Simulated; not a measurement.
TiPt: levels along high-symmetry lines

```
CELL_PARAMETERS angstrom
4.60029 0.00000 0.00000
0.00000 2.76817 0.00000
0.00000 0.00000 4.85031
ATOMIC_POSITIONS crystal
Ti 0.25000 0.50000 0.69878
Ti 0.75000 0.50000 0.30122
Pt 0.25000 0.00000 0.18781
Pt 0.75000 0.00000 0.81219
```

Atoms are numbered in the order listed.

Structure from Materials Project entry mp-998949 (possibly hypothetical), not relaxed further.

No spin–orbit coupling, which matters for the heavy atoms here.

Level of theory: DFT, r2SCAN, all-electron LAPW, scalar-relativistic.

Numerical set-up: a Γ-centred 8×13×8 k mesh, Fermi–Dirac smearing of 0.05 eV, basis error target 1 meV/atom, no spin polarisation.

Points in fractions of the reciprocal vectors of this cell: Γ (0, 0, 0), X (0.5, 0, 0), S (0.5, 0.5, 0), Y (0, 0.5, 0), Z (0, 0, 0.5), U (0.5, 0, 0.5), R (0.5, 0.5, 0.5), T (0, 0.5, 0.5). The path joins them by straight lines in the order Γ–X–S–Y–Γ–Z–U–R–T; legs that retrace an earlier one aren't tabulated. Energies are in eV from the Fermi level.

Is there a gap?

none: bands cross the Fermi level, a metal.

List the levels between -5 and 2.5 eV at the symmetry points.


Γ: -3.63, -3.17, -2.98, -2.47, -2.38, -2.37, -2.26, -1.09, -0.28, -0.20, 0.02, 0.88, 2.04
X: -3.52 (×2), -2.92 (×2), -2.16 (×2), -0.73 (×2), 0.24 (×2), 1.24 (×2), 2.18 (×2)
S: -4.82 (×2), -3.93 (×2), -3.54 (×2), -1.02 (×2), -0.59 (×2), 0.95 (×2), 0.98 (×2)
Y: -4.79, -4.70, -4.65, -4.25, -3.24, -3.06, -2.61, -1.80, -1.23, -1.13, -0.95, 0.09, 0.37, 1.06, 1.83, 1.87
Z: -4.64, -4.04, -3.17, -3.00, -2.50, -2.45, -2.20, -1.27, -0.44, -0.31, -0.03, 0.44, 0.76, 2.00, 2.20
U: -4.25 (×2), -3.95 (×2), -2.74 (×2), -2.00 (×2), -1.98 (×2), -0.79 (×2), 0.91 (×2), 1.79 (×2)
R: -4.91 (×2), -4.45 (×2), -1.99 (×2), 0.41 (×2), 0.62 (×2), 1.09 (×2), 1.43 (×2)
T: -4.32, -4.21, -4.07, -3.27, -3.11, -1.46, -0.50, -0.39, 0.52, 0.95, 0.98, 1.13

The run behind this (4 atoms in its input) took 4.4 min of wall time on one thread (processor not recorded). The program was a development build.
